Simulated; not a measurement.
A plane-wave DFT run (scalar-relativistic PAW potentials unless the input names others): input and command.

```yaml
crystal:
  lattice:
    - [-1.0e-10, 5.5743817708, -5.2431684095]
    - [4.8275562239, -2.7871908853, -5.2431684095]
    - [-4.8275562239, -2.7871908854, -5.2431684095]
  atoms:
    - { symbol: "Y", position: [0.9452253532, 0.2796332372, 0.2801272823], spin: 0.2 }
    - { symbol: Ga, position: [0.2797848897, 0.9413803158, 0.2811783681] }
    - { symbol: Ga, position: [0.9461170807, 0.6144729585, 0.9418128959] }
    - { symbol: Ga, position: [0.606784542, 0.6143598079, 0.2811592744] }
    - { symbol: Ga, position: [0.2797505327, 0.2808515951, 0.9417899105] }
    - { symbol: Ga, position: [0.9461610321, 0.9414110962, 0.6147432465] }
    - { symbol: Ga, position: [0.6108511456, 0.9455120369, 0.9458905829] }
    - { symbol: Ga, position: [0.2771869311, 0.6119247856, 0.6121987201] }
    - { symbol: Ga, position: [0.6067666384, 0.2808632564, 0.6146600739] }
    - { symbol: Ga, position: [0.8858189681, 0.8840423884, 0.2208951532] }
    - { symbol: Ga, position: [0.2271886577, 0.5618069538, 0.2201418656] }
    - { symbol: Ga, position: [0.8857883842, 0.2206463296, 0.8842828748] }
    - { symbol: Ga, position: [0.549376745, 0.2206524934, 0.2208803371] }
    - { symbol: Ga, position: [0.2219236663, 0.8898304864, 0.8902202426] }
    - { symbol: Ga, position: [0.8850606462, 0.5618776552, 0.5620522582] }
    - { symbol: Ga, position: [0.5550869601, 0.5567241731, 0.8902188875] }
    - { symbol: Ga, position: [0.2272704719, 0.2199028056, 0.5620599112] }
    - { symbol: Ga, position: [0.5550927414, 0.8898338928, 0.5570117006] }
    - { symbol: "N", position: [0.8051335523, 0.1398341298, 0.1400326346], spin: 0.2 }
    - { symbol: "N", position: [0.1509836103, 0.823136832, 0.1540349648] }
    - { symbol: "N", position: [0.8189603967, 0.4858017314, 0.8234396626] }
    - { symbol: "N", position: [0.48841112, 0.4857625475, 0.1539970293] }
    - { symbol: "N", position: [0.1509701822, 0.1537266841, 0.8234415776] }
    - { symbol: "N", position: [0.8189444561, 0.8231891225, 0.4860802852] }
    - { symbol: "N", position: [0.4851251664, 0.8199336629, 0.8202625438] }
    - { symbol: "N", position: [0.1500802631, 0.4847803467, 0.4850894251] }
    - { symbol: "N", position: [0.4884814258, 0.1536823947, 0.4860493539] }
    - { symbol: "N", position: [0.1143954568, 0.0789133304, 0.4493947003], spin: 0.2 }
    - { symbol: "N", position: [0.4296093464, 0.764228264, 0.4324110078] }
    - { symbol: "N", position: [0.1142333378, 0.4489634222, 0.0793195294], spin: 0.2 }
    - { symbol: "N", position: [0.744339487, 0.4489045294, 0.4492216015], spin: 0.2 }
    - { symbol: "N", position: [0.4249480825, 0.0963543667, 0.096678654] }
    - { symbol: "N", position: [0.0973280195, 0.7643108206, 0.7646582973] }
    - { symbol: "N", position: [0.761586603, 0.7596816567, 0.0966225936] }
    - { symbol: "N", position: [0.4295737445, 0.4320656062, 0.7646051049] }
    - { symbol: "N", position: [0.7616167621, 0.096312075, 0.7599511227] }
  host:
    lattice:
      - [3.2183708159, 0.0, 0.0]
      - [-1.609185408, 2.7871908854, 0.0]
      - [0.0, 0.0, 5.2431684095]
    atoms:
      - { symbol: Ga, position: [0.6666666667, 0.3333333333, 0.4991348631] }
      - { symbol: Ga, position: [0.3333333333, 0.6666666667, 0.9991348631] }
      - { symbol: "N", position: [0.6666666667, 0.3333333333, 0.8758651369] }
      - { symbol: "N", position: [0.3333333333, 0.6666666667, 0.3758651369] }
total_charge: 1
basis:
  ecutwfc: "40 Ry/bohr"
  xc_grid: 2
kpoints:
  mp_grid: { grid: [2, 2, 2], shift: [0.5, 0.5, 0.5] }
hamiltonian:
  xc: pbe
scf:
  occupations: { method: gaussian, width: 0.01 }
  max_iter: 80
output:
  forces: true
  eigenvalues: true
magnetization:
  spin_polarized: true
```

```bash
dft run input.yaml --threads 4 --pin off --max-ram 10240MiB --backend cpu --events-out ev --progress --plain --runs-dir out
```

Problem. What is wrong with this input?

Solution. The program refuses it, because of a cutoff in the wrong unit (basis.ecutwfc: 420 → "40 Ry/bohr"). With the sound run's settings it is accepted.

Abridged log:
```
Error: YAML parse error: error: line 55 column 12: unknown unit factor `Ry/bohr`
  --> <input>:55:12
   |
53 | total_charge: 1
54 | basis:
55 |   ecutwfc: "40 Ry/bohr"
   |            ^ unknown unit factor `Ry/bohr`
56 |   xc_grid: 2
57 | kpoints:
   |
```